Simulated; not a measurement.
**Field gradients of LiCdPO4 from run to run**

Cell of run 1: a structure deposited in the COD, taken as it stands.

```xyz
28
Lattice="10.7130 0.0000 0.0000 0.0000 4.8010 0.0000 0.0000 0.0000 6.2840" Properties=species:S:1:pos:R:3 pbc="T T T"
Li   10.6873    2.3347    0.0302
Li    0.0257    2.4663    3.1722
Li    5.3822    4.7352    3.1722
Li    5.3308    0.0658    0.0302
Cd    2.3097    0.2160    1.5710
Cd    8.4033    4.5850    4.7130
Cd    3.0468    2.6165    4.7130
Cd    7.6662    2.1845    1.5710
P     9.7563    4.2988    1.5553
P     0.9567    0.5022    4.6973
P     6.3132    1.8983    4.6973
P     4.3998    2.9027    1.5553
O     0.4714    3.7193    1.5597
O    10.2416    1.0817    4.7017
O     4.8851    1.3188    4.7017
O     5.8279    3.4822    1.5597
O     9.7135    1.0149    1.5767
O     0.9995    3.7861    4.7187
O     6.3560    3.4154    4.7187
O     4.3570    1.3856    1.5767
O     9.0139    3.7213    2.8096
O     1.6991    1.0797    5.9516
O     7.0556    1.3208    5.9516
O     3.6574    3.4802    2.8096
O     9.0793    3.6180    0.3494
O     1.6337    1.1830    3.4914
O     6.9902    1.2175    3.4914
O     3.7228    3.5835    0.3494
```

Atoms are numbered from 1 in the order listed; like atoms form one site, named after its first atom.

Relaxed positions (PBE, cell held):

```
CELL_PARAMETERS angstrom
10.71300 0.00000 0.00000
0.00000 4.80100 0.00000
0.00000 0.00000 6.28400
ATOMIC_POSITIONS crystal
Li 0.99501 0.47750 0.01317
Li 0.00499 0.52250 0.51317
Li 0.50499 0.97750 0.51317
Li 0.49501 0.02250 0.01317
Cd 0.21681 0.04948 0.25155
Cd 0.78319 0.95052 0.75155
Cd 0.28319 0.54948 0.75155
Cd 0.71681 0.45052 0.25155
P 0.91392 0.89041 0.24789
P 0.08608 0.10959 0.74789
P 0.58608 0.39041 0.74789
P 0.41392 0.60959 0.24789
O 0.04791 0.76502 0.24959
O 0.95209 0.23498 0.74959
O 0.45209 0.26502 0.74959
O 0.54791 0.73498 0.24959
O 0.91035 0.20961 0.24330
O 0.08965 0.79039 0.74330
O 0.58965 0.70961 0.74330
O 0.41035 0.29039 0.24330
O 0.84664 0.76056 0.44682
O 0.15336 0.23944 0.94682
O 0.65336 0.26056 0.94682
O 0.34664 0.73944 0.44682
O 0.84659 0.75301 0.05179
O 0.15341 0.24699 0.55179
O 0.65341 0.25301 0.55179
O 0.34659 0.74699 0.05179
```

All runs are DFT with the program (plane waves and PAW, scalar-relativistic unless spin–orbit coupling is named, Γ-centred meshes, Fermi–Dirac smearing where given) in this cell.

Run 1: PBE, atoms as given; 420 eV, 2×4×4 k-points, smearing 0.02 eV.
Run 2: PBE, atoms relaxed; 420 eV, 2×4×4 k-points, smearing 0.02 eV.
Run 3: r2SCAN, at the relaxed atoms; 500 eV, 2×4×4 k-points, smearing 0.02 eV.

```json
{"run": "1", "Cd V_zz (η)": "6.84 (0.46)", "O17 V_zz (η)": "7.96 (0.45)", "O21 V_zz (η)": "8.69 (0.38)", "O25 V_zz (η)": "7.80 (0.51)"}
{"run": "2", "Cd V_zz (η)": "6.06 (0.52)", "O17 V_zz (η)": "8.46 (0.43)", "O21 V_zz (η)": "8.77 (0.42)", "O25 V_zz (η)": "8.63 (0.44)"}
{"run": "3", "Cd V_zz (η)": "?", "O17 V_zz (η)": "?", "O21 V_zz (η)": "?", "O25 V_zz (η)": "?"}
```

V_zz in 10²¹ V/m²; 4 of the 7 sets of like atoms are followed.

(1) Estimate the row of run 3.

Answers

(1) Cd: 6.44 (0.55); O17: 8.57 (0.41); O21: 8.98 (0.36); O25: 8.85 (0.38). It lies nearest to run 2, from whose tensors on these sites it differs by 0.41 at most (largest principal value of the difference, on O25). Taken one at a time, the positions of the atoms (as given or relaxed) move the tensors on these sites by up to 1.84 (largest principal value of the change, on Cd), the functional (r2SCAN with its higher cutoff) by 0.41 (O25).

Without spin–orbit coupling (the program notes it for Cd) the gradients can shift by some per cent, and by up to a factor of two, as the program warns. In runs 1, 3 the atoms aren't at the calculated equilibrium (largest force 1.3, 0.58 eV/Å). The cell isn't the equilibrium one in run 1 (calculated pressure 7 GPa), and the entry's cell may itself be off.

Time and hardware: 3 timed runs behind this (inputs of 28 atoms) took 2 to 13 min of wall time each, on one thread of Arm Neoverse V1. Launch command: `dft run input.yaml --threads 1 --pin off --max-ram 3072MiB --backend cpu --events-out ev --progress --plain --runs-dir out`. The hosts were shared, so the times are rough. The program was a development build.
